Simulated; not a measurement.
# LaAl: Al vacancy

All numbers are calculated (PBE, no spin polarisation, no spin-orbit coupling; PAW set soft_2, 420 eV, k-mesh 3×3×3), not measured.

The relaxed host crystal (no gap at this level of theory):

```cif
data_structure
_symmetry_space_group_name_H-M 'P 1'
_symmetry_Int_Tables_number 1
_cell_length_a 6.1358
_cell_length_b 6.1358
_cell_length_c 5.7570
_cell_angle_alpha 90.000
_cell_angle_beta 90.000
_cell_angle_gamma 78.561
_cell_volume 212.43
loop_
_atom_site_label
_atom_site_type_symbol
_atom_site_fract_x
_atom_site_fract_y
_atom_site_fract_z
_atom_site_occupancy
Al1 Al 0.30373 0.69627 0.75000 1
Al2 Al 0.69627 0.30373 0.25000 1
Al3 Al 0.00000 0.00000 0.50000 1
Al4 Al 0.00000 0.00000 0.00000 1
La1 La 0.48561 0.15764 0.75000 1
La2 La 0.51439 0.84236 0.25000 1
La3 La 0.84236 0.51439 0.75000 1
La4 La 0.15764 0.48561 0.25000 1
```

Supercell of 32 atoms, rows of the matrix [[1,-1,-1],[-1,1,-1],[1,1,1]] times the cell vectors; Al vacancy at (0.304, 0.696, 0.750) in fractions of the cell above. Atoms are relaxed at the host's cell.

Question: How does the lattice relax around the defect?

Answer: Distances from the empty Al site (Å), by shell of the perfect crystal:

```csv
shell,perfect crystal,"relaxed, charge 0"
2 Al,2.76,2.77
4 La,3.26 (3.24 to 3.27),3.18 (3.11 to 3.26)
4 La,3.35,3.38
```

| charge | gap of the cell on the mesh (eV) |
| --- | --- |
| 0 | 0.00 |

Formation energy of the neutral defect: 1.88 eV, taking atoms from and to the elements' standard states (no corrections for gases), so it belongs to those chemical potentials alone.

Relaxed cell at charge 0:

```
LaAl V_Al charge 0
1.0
     0.0000   -7.7693   -5.7570
     0.0000    7.7693   -5.7570
     9.4989    0.0000    5.7570
Al La
15 16
Direct
  0.7759 0.9741 0.5000
  0.7788 0.4721 0.0010
  0.2779 0.9712 0.9990
  0.7217 0.5280 0.5000
  0.2220 0.0283 0.5000
  0.2237 0.5263 0.0000
  0.7237 0.0263 0.0000
  0.2502 0.7507 0.5000
  0.7469 0.2511 0.5000
  0.7484 0.7483 0.9975
  0.2508 0.2507 0.0025
  0.9993 0.4998 0.5000
  0.4989 0.0031 0.5000
  0.4993 0.4992 0.9975
  0.0017 0.0016 0.0025
  0.3679 0.2048 0.3227
  0.8668 0.7055 0.3223
  0.8700 0.2050 0.8251
  0.3602 0.6963 0.8066
  0.6352 0.7989 0.6771
  0.1282 0.2919 0.6771
  0.1344 0.7954 0.1792
  0.6338 0.2947 0.1792
  0.5452 0.3821 0.6773
  0.0445 0.8832 0.6777
  0.0537 0.3898 0.1934
  0.5450 0.8800 0.1749
  0.4581 0.6218 0.3229
  0.9511 0.1148 0.3229
  0.9546 0.6156 0.8208
  0.4553 0.1162 0.8208
```

Caveats: small supercell, so energies and levels can be off by tenths of an eV; the atoms kept the symmetry of the start, so a distorted state could lie lower.

Wall time of the runs, where recorded: PBE single point (32 atoms), 9 s; PBE cell relaxation (8 atoms), 17 s; PBE relaxation (31 atoms), 69 s. They ran on 8 threads of Arm Neoverse V2. Launch command: `dft run input.yaml --threads 8 --pin off --max-ram 14336MiB --backend cpu --events-out ev --progress --plain --runs-dir out`. The times give a sense of scale, and aren't a controlled comparison. The machines were shared, so the times are rough. The program was a development build.
